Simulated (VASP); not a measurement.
The system is ZnNi3N.

```
Zn Ni N
1.0
     3.72701    0.00000    0.00000
     0.00000    3.72701    0.00000
     0.00000    0.00000    3.72701
Zn Ni N
1 3 1
Direct
  0.00000 0.00000 0.00000
  0.00000 0.50000 0.50000
  0.50000 0.50000 0.00000
  0.50000 0.00000 0.50000
  0.50000 0.50000 0.50000
```

The cell comes from a database or a generator and needn't be the stable form of this composition.

- Program: VASP 6.6.1
- Task: relaxation of cell and atoms
- Functional: PBE
- Potentials or basis: VASP PAW PBE potentials, release 64 (Zn, Ni, N)
- Cutoff: 600 eV
- k mesh: 6 × 6 × 6
- Occupations: gaussian, width 0.1 eV
- Spin: no spin polarisation

At the start: pressure 6.8 GPa; volume 10.35 Å³/atom.

Problem. Where does the relaxation end?

Solution. Over 3 steps the energy falls by 6.7 meV/atom and the volume is 10.69 Å³/atom (+3.2 %); space group Pm-3m (No. 221, to 0.05 Å).

The path:
```tsv
step	energy change (eV)	largest force (eV/Å)	pressure (GPa)	volume (Å³)
1	0.0000	0.0000	6.77	51.77
2	-0.0037	0.0000	-5.55	55.12
3	-0.0337	0.0000	0.04	53.44
```

Final structure:
```
CELL_PARAMETERS angstrom
3.76671 0.00000 0.00000
0.00000 3.76671 0.00000
0.00000 0.00000 3.76671
ATOMIC_POSITIONS crystal
Zn 0.00000 0.00000 0.00000
Ni 0.00000 0.50000 0.50000
Ni 0.50000 0.50000 0.00000
Ni 0.50000 0.00000 0.50000
N 0.50000 0.50000 0.50000
```

Caveat: the run has no spin polarisation.

Run time: the PBE cell relaxation behind this (5 atoms in its input) took 86 s of wall time on one MPI rank of Intel Xeon Platinum 8259CL (Skylake/Cascade Lake). The command was `mpirun -np 1 vasp_std > vasp.out`. The host was shared with other jobs, which can slow a run.
